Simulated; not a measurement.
# LaMg3 (BiF3 type): from the first guess to the electronic structure

What volume does LaMg3 (BiF3 type) take, and is it a metal or an insulator at this level? The pressure is brought towards zero step by step, and the electronic structure follows.

Method: DFT PBEsol, scalar-relativistic, plane waves, PAW.

**Measured values to compare with.**

“Magnetic properties of the heavy fermion antiferromagnet CeMg3”, 2010, arxiv:1011.5414 reports, for a bulk crystal of LaMg3: lattice constant a 7.468 Å.

The runs below are set against these values where they give the same quantity.

## (1) The structure to begin with

Symmetry: Fm-3m, No. 225, cubic system. Conventional cell: a = 7.518 Å, b = 7.518 Å, c = 7.518 Å, α = 90.00°, β = 90.00°, γ = 90.00°. La (site symmetry m-3m) is surrounded by 8 Mg at 3.26 Å. Around Mg (site symmetry m-3m) lie 8 Mg at 3.26 Å. Around Mg (site symmetry -43m) lie 4 La at 3.26 Å and 4 Mg at 3.26 Å.

As a file:

```
La Mg
1.0
     0.00000    3.75895    3.75895
     3.75895    0.00000    3.75895
     3.75895    3.75895    0.00000
La Mg
1 3
Cartesian
  0.0000 0.0000 0.0000
  3.7589 3.7589 3.7589
  1.8795 1.8795 1.8795
  5.6384 5.6384 5.6384
```

## (2) At the starting volume

Contents of input.yaml:

```yaml
crystal:
  lattice:
    - [0.0, 3.7589455886, 3.7589455886]
    - [3.7589455886, 0.0, 3.7589455886]
    - [3.7589455886, 3.7589455886, 0.0]
  atoms:
    - { symbol: La, position: [0.0, 0.0, 0.0] }
    - { symbol: Mg, position: [0.5, 0.5, 0.5] }
    - { symbol: Mg, position: [0.25, 0.25, 0.25] }
    - { symbol: Mg, position: [0.75, 0.75, 0.75] }
basis:
  ecutwfc: 420
  ecutrho_ratio: 4
kpoints:
  mp_grid: { grid: [8, 8, 8] }
hamiltonian:
  xc: pbesol
scf:
  occupations: { method: gaussian, width: 0.05 }
output:
  forces: true
  stress: true
  eigenvalues: true
```

Output (excerpt; [...] marks lines left out):

```text
Warning: RAYON_NUM_THREADS=4 ignored (pool sized by the plan → 4); use --threads N
[...]
Pseudopotentials: kind: paw
Pseudopotential: La, paw, valence charge 11, recommended cutoff 420 eV (normal), La.paw
Pseudopotential: Mg, paw, valence charge 10, recommended cutoff 420 eV (normal), Mg.paw
Functional definition: PBEsol
[...]
Crystal: 4 atoms, lattice volume = 106.225 Å³
Basis set: ecut = 420 eV, 2085 PW (Γ), exchange–correlation on 72×72×72 points (8 copies of the dense FFT grid, shifted against one another)
Bands: 25, of which v1, the nominal top of the filled ones, is band 21 counted from 1 (20 counted from 0)
Symmetry: 48 space group operations
Space group: Fm-3m (ITA 225), of the structure as read, at distance tolerance 4.7e-5 Å
k-points: 29 of 512
[...]
SCF iter   1: F=—  HF=-11897.922147 eV  |F-HF|=—  |Δ(HF+E_count)|=         —  Δρ=1.99e-3  dr2=2.06e-3  ethr=1.77e-3  ⟨swp⟩=5.3  Hψ=2936  notcnv=0
[...]
SCF iter   6: F=-11897.920860 eV  HF=-11897.920860 eV  |F-HF|=7.72e-9  |Δ(HF+E_count)|=   5.36e-8  Δρ=2.84e-6  dr2=1.11e-8  ethr=2.44e-10  ⟨swp⟩=7.9  Hψ=3095  notcnv=0
[...]
SCF converged after 6 iterations
Free energy (F): -11897.920860 eV
[...]
E sigma→0 (E₀):  -11897.918727 eV
Entropy (-TS):   -0.004266 eV (-1.067 meV/atom)
Fermi energy:    7.314858 eV
[...]
--- Forces (eV/Å), atoms counted from 1 ---
  atom   1  La    -0.00000000     0.00000000     0.00000000
  atom   2  Mg     0.00000000     0.00000000     0.00000000
  atom   3  Mg     0.00000000     0.00000000    -0.00000000
  atom   4  Mg     0.00000000     0.00000000     0.00000000
[...]
--- Stress (GPa, compression-positive) ---
       -1.305843       0.000000      -0.000000
        0.000000      -1.305843      -0.000000
        0.000000      -0.000000      -1.305843
  P = ⅓ Tr σ = -1.3058 GPa (-13.058 kbar)
--- Band table (eV; the first three rows and the last of 29) ---
  k-point 0: bands = ["-68.0571", "-68.0413", "-68.0411", "-34.9981", "-34.9981", "-34.9981", "-34.9858", "-34.9858", "-34.9858", "-34.9819", "-34.9819", "-34.9819", "-25.6259", "-9.3354", "-9.3354", "-9.3354", "1.5639", "6.4712", "6.4712", "6.4712", "8.0590", "8.0590", "8.0955", [...]
[...]
```

Wall time 2.3 s (4 threads of an Arm CPU, shared host); peak memory 0.42 GiB.

This gives: volume 26.556 Å³/atom, pressure -1.31 GPa, a metal on this mesh.

## (3) Stepping to 26.325 Å³/atom

input.yaml, as its differences from that of step 2:

```diff
@@ -2,5 +2,5 @@
   lattice:
-    - [0.0, 3.7589455886, 3.7589455886]
-    - [3.7589455886, 0.0, 3.7589455886]
-    - [3.7589455886, 3.7589455886, 0.0]
+    - [0.0, 3.7480057974, 3.7480057974]
+    - [3.7480057974, 0.0, 3.7480057974]
+    - [3.7480057974, 3.7480057974, 0.0]
   atoms:
```

Output (excerpt; [...] marks lines left out):

```text
Warning: RAYON_NUM_THREADS=4 ignored (pool sized by the plan → 4); use --threads N
[...]
[... 4 set-up lines as earlier in the session ...]
[...]
Crystal: 4 atoms, lattice volume = 105.301 Å³
Basis set: ecut = 420 eV, 2085 PW (Γ), exchange–correlation on 72×72×72 points (8 copies of the dense FFT grid, shifted against one another)
Bands: 25, of which v1, the nominal top of the filled ones, is band 21 counted from 1 (20 counted from 0)
[... 2 set-up lines as earlier in the session ...]
k-points: 29 of 512
[...]
SCF iter   1: F=—  HF=-11897.928825 eV  |F-HF|=—  |Δ(HF+E_count)|=         —  Δρ=2.01e-3  dr2=2.09e-3  ethr=1.77e-3  ⟨swp⟩=5.3  Hψ=2873  notcnv=0
[...]
SCF iter   6: F=-11897.927525 eV  HF=-11897.927525 eV  |F-HF|=8.63e-9  |Δ(HF+E_count)|=   5.67e-8  Δρ=2.95e-6  dr2=1.18e-8  ethr=2.44e-10  ⟨swp⟩=7.8  Hψ=3077  notcnv=0
[...]
SCF converged after 6 iterations
Free energy (F): -11897.927525 eV
[...]
E sigma→0 (E₀):  -11897.925371 eV
Entropy (-TS):   -0.004307 eV (-1.077 meV/atom)
Fermi energy:    7.397385 eV
[...]
--- Forces (eV/Å), atoms counted from 1 ---
  atom   1  La    -0.00000000     0.00000000     0.00000000
  atom   2  Mg     0.00000000    -0.00000000    -0.00000000
  atom   3  Mg     0.00000000    -0.00000000    -0.00000000
  atom   4  Mg     0.00000000    -0.00000000    -0.00000000
[...]
--- Stress (GPa, compression-positive) ---
       -1.001433       0.000000      -0.000000
        0.000000      -1.001433      -0.000000
       -0.000000       0.000000      -1.001433
  P = ⅓ Tr σ = -1.0014 GPa (-10.014 kbar)
--- Band table (eV; the first three rows and the last of 29) ---
[... band rows left out ...]
[...]
```

Wall time 2.3 s (4 threads of an Arm CPU, shared host); peak memory 0.42 GiB.

Read off: volume 26.325 Å³/atom, pressure -1.00 GPa, no gap.

## (4) Volume 25.635 Å³/atom

input.yaml, as its differences from that of step 3:

```diff
@@ -2,5 +2,5 @@
   lattice:
-    - [0.0, 3.7480057974, 3.7480057974]
-    - [3.7480057974, 0.0, 3.7480057974]
-    - [3.7480057974, 3.7480057974, 0.0]
+    - [0.0, 3.7149767985, 3.7149767985]
+    - [3.7149767985, 0.0, 3.7149767985]
+    - [3.7149767985, 3.7149767985, 0.0]
   atoms:
```

Output (excerpt; [...] marks lines left out):

```text
Warning: RAYON_NUM_THREADS=4 ignored (pool sized by the plan → 4); use --threads N
[...]
[... 4 set-up lines as earlier in the session ...]
[...]
Crystal: 4 atoms, lattice volume = 102.541 Å³
Basis set: ecut = 420 eV, 1989 PW (Γ), exchange–correlation on 72×72×72 points (8 copies of the dense FFT grid, shifted against one another)
Bands: 25, of which v1, the nominal top of the filled ones, is band 21 counted from 1 (20 counted from 0)
[... 2 set-up lines as earlier in the session ...]
k-points: 29 of 512
[...]
SCF iter   1: F=—  HF=-11897.937729 eV  |F-HF|=—  |Δ(HF+E_count)|=         —  Δρ=2.07e-3  dr2=2.17e-3  ethr=1.77e-3  ⟨swp⟩=5.3  Hψ=2905  notcnv=0
[...]
SCF iter   6: F=-11897.936439 eV  HF=-11897.936439 eV  |F-HF|=6.71e-9  |Δ(HF+E_count)|=   6.22e-8  Δρ=2.79e-6  dr2=9.94e-9  ethr=2.44e-10  ⟨swp⟩=7.9  Hψ=3024  notcnv=0
[...]
SCF converged after 6 iterations
Free energy (F): -11897.936439 eV
[...]
E sigma→0 (E₀):  -11897.934140 eV
Entropy (-TS):   -0.004598 eV (-1.150 meV/atom)
Fermi energy:    7.652805 eV
[...]
--- Forces (eV/Å), atoms counted from 1 ---
  atom   1  La    -0.00000000     0.00000000    -0.00000000
  atom   2  Mg     0.00000000    -0.00000000    -0.00000000
  atom   3  Mg     0.00000000     0.00000000    -0.00000000
  atom   4  Mg    -0.00000000    -0.00000000    -0.00000000
[...]
--- Stress (GPa, compression-positive) ---
       -0.012638      -0.000000       0.000000
       -0.000000      -0.012638      -0.000000
       -0.000000       0.000000      -0.012638
  P = ⅓ Tr σ = -0.0126 GPa (-0.126 kbar)
--- Band table (eV; the first three rows and the last of 29) ---
[... band rows left out ...]
[...]
```

It took 2.2 s on 4 threads of an Arm CPU, shared host; peak memory 0.42 GiB.

Read off: volume 25.635 Å³/atom, pressure -0.01 GPa, a metal on this mesh.

## (5) The volume search in one table

| step | level | mesh | relaxed | volume (Å³/atom) | pressure (GPa) |
| --- | --- | --- | --- | --- | --- |
| 2 | PBEsol | 8×8×8 | nothing | 26.556 | -1.31 |
| 3 | PBEsol | 8×8×8 | nothing | 26.325 | -1.00 |
| 4 | PBEsol | 8×8×8 | nothing | 25.635 | -0.01 |

How the cell compares, before and after:

| cell as typed | before | after | change |
| --- | --- | --- | --- |
| a (Å) | 5.316 | 5.254 | -1.2 % |
| b (Å) | 5.316 | 5.254 | -1.2 % |
| c (Å) | 5.316 | 5.254 | -1.2 % |
| volume (Å³/atom) | 26.556 | 25.635 | -3.5 % |
| shortest distance (Å) | 3.255 | 3.217 | -1.2 % |
| space group | Fm-3m | Fm-3m | same |

## (6) A single point with the electronic structure

input.yaml, as its differences from that of step 4:

```diff
@@ -15,2 +15,7 @@
   mp_grid: { grid: [8, 8, 8] }
+  band_path:
+    path:
+      - [[0.0, 0.0, 0.0], [0.5, 0.0, 0.5], [0.625, 0.25, 0.625]]
+      - [[0.375, 0.375, 0.75], [0.0, 0.0, 0.0], [0.5, 0.5, 0.5], [0.5, 0.25, 0.75], [0.5, 0.0, 0.5]]
+    npoints: 14
 hamiltonian:
@@ -19,2 +24,3 @@
   occupations: { method: gaussian, width: 0.05 }
+  n_extra_bands: 20
 output:
@@ -23 +29,5 @@
   eigenvalues: true
+  populations: true
+  hubbard: { sites: [{ species: La, l: f }] }
+  dos: { projected: true, de: 0.02, nscf_kmesh: { grid: [12, 12, 12] } }
+  bader: false
```

Output (excerpt; [...] marks lines left out):

```text
Warning: RAYON_NUM_THREADS=4 ignored (pool sized by the plan → 4); use --threads N
La: projections on atomic orbitals take those of the free atom [Kr 4d10] 4f0 5s2 5p6 5d1 6s2, of charge +0.00 (hamiltonian.pseudopotentials.projection_atoms); the dataset's partial waves leave at most 1.9e-5 of an orbital's norm unspanned inside its sphere
scf.n_extra_bands = 20 over 21 filled bands (N_el = 41.0): the run solves 41 bands
[...]
[... 4 set-up lines as earlier in the session ...]
[...]
Crystal: 4 atoms, lattice volume = 102.541 Å³
Basis set: ecut = 420 eV, 1989 PW (Γ), exchange–correlation on 72×72×72 points (8 copies of the dense FFT grid, shifted against one another)
[...]
  atom   1  La    -0.00000000     0.00000000    -0.00000000
  atom   2  Mg     0.00000000    -0.00000000     0.00000000
  atom   3  Mg    -0.00000000     0.00000000    -0.00000000
  atom   4  Mg    -0.00000000     0.00000000    -0.00000000
[...]
--- Stress (GPa, compression-positive) ---
       -0.012639      -0.000000      -0.000000
        0.000000      -0.012639      -0.000000
       -0.000000       0.000000      -0.012639
  P = ⅓ Tr σ = -0.0126 GPa (-0.126 kbar)
--- Band table (eV; the first three rows and the last of 29) ---
[...]
--- Löwdin populations: 4 sites ---
  site symbol       q [e]
     0     La     12.7205
     1     Mg      9.0472
     2     Mg      9.0812
     3     Mg      9.0812
  spilling = 0.026097 (of n_electrons = 41.000000)
--- Occupation matrices: 1 shell (Löwdin-built; ε = 2.00e-2, provisional) ---
  La0 f_4F: site group Oh (m-3m)
  La0 f_4F -      Tr n = 0.0748  λ = 0.003 0.006 0.006 0.006 0.018 0.018 0.018  [7× z3 0.14 (T1u 0.43) T1u(0.43)]
  Tr n, λ and their labels are of the run-group-symmetrised matrices; stabiliser: 96 of 96 elements of G0×{1,Θ} (closed), max defect 7.3e-17 at τ = 4.2e-3
```

Run time: 12 s. Hardware: 4 threads of an Arm CPU, shared host; peak memory 0.51 GiB.

Result: volume 25.635 Å³/atom, pressure -0.01 GPa, no gap.

From the band file, the three levels under and over the Fermi level at the path's corners (eV, zero at the Fermi level):

```csv
point,filled,empty
Γ,-0.89 -0.89 -0.89,0.73 0.73 0.85
X,-2.37 -0.29 -0.29,0.88 1.56 1.64
U,-2.66 -0.62 -0.55,0.97 1.61 1.66
K,-2.66 -0.62 -0.55,0.97 1.61 1.66
L,-3.53 -1.04 -1.04,0.65 1.22 1.22
W,-2.61 -2.61 -1.71,0.66 0.66 1.47
```

Bands that cross the Fermi level on the path (counted from 0), with the number of crossings: 20: 5.

The density of states, summed over windows 1 eV wide (Fermi level at zero):

| from | to | total | La 4f | La 5d | Mg 3s |
| --- | --- | --- | --- | --- | --- |
| -7 | -6 | 0.00 | 0.00 | 0.00 | 0.00 |
| -6 | -5 | 0.22 | 0.00 | 0.00 | 0.12 |
| -5 | -4 | 0.71 | 0.00 | 0.04 | 0.44 |
| -4 | -3 | 1.30 | 0.00 | 0.24 | 0.82 |
| -3 | -2 | 2.19 | 0.01 | 0.79 | 1.17 |
| -2 | -1 | 1.55 | 0.02 | 0.87 | 0.40 |
| -1 | 0 | 2.88 | 0.11 | 1.65 | 0.12 |
| 0 | 1 | 2.26 | 0.37 | 1.11 | 0.12 |
| 1 | 2 | 16.08 | 12.18 | 2.63 | 0.23 |
| 2 | 3 | 2.94 | 0.75 | 0.78 | 0.27 |
| 3 | 4 | 2.93 | 0.31 | 0.46 | 0.64 |
| 4 | 5 | 1.71 | 0.09 | 0.31 | 0.58 |
| 5 | 6 | 3.18 | 0.07 | 0.35 | 0.27 |

The projection uses the shells of the potentials' files: it has no valence p orbitals on La, Mg, so such weight is missing from the shares.

## (7) Outcome

| quantity | value |
| --- | --- |
| space group | Fm-3m (No. 225) |
| conventional cell | a = 7.430 Å, b = 7.430 Å, c = 7.430 Å, α = 90.00°, β = 90.00°, γ = 90.00° |
| volume | 25.635 Å³/atom |
| pressure | -0.01 GPa |
| gap | none (metal) |
| states at the Fermi level | 2.2 per eV per cell |

Over the 3 runs shown the cell moved from 26.56 to 25.64 Å³/atom, a change of -3.5 %, where the pressure is zero within 0.01 GPa. There is no gap at this level of theory; the largest share of the states at the Fermi level is La 5d (70 % of the projected weight). A measured lattice constant a of LaMg3 is 7.468 Å (“Magnetic properties of the heavy fermion antiferromagnet CeMg3”, 2010, arxiv:1011.5414); the calculated 7.430 Å misses it by -0.5 %. The calculation is for 0 K without zero-point motion.
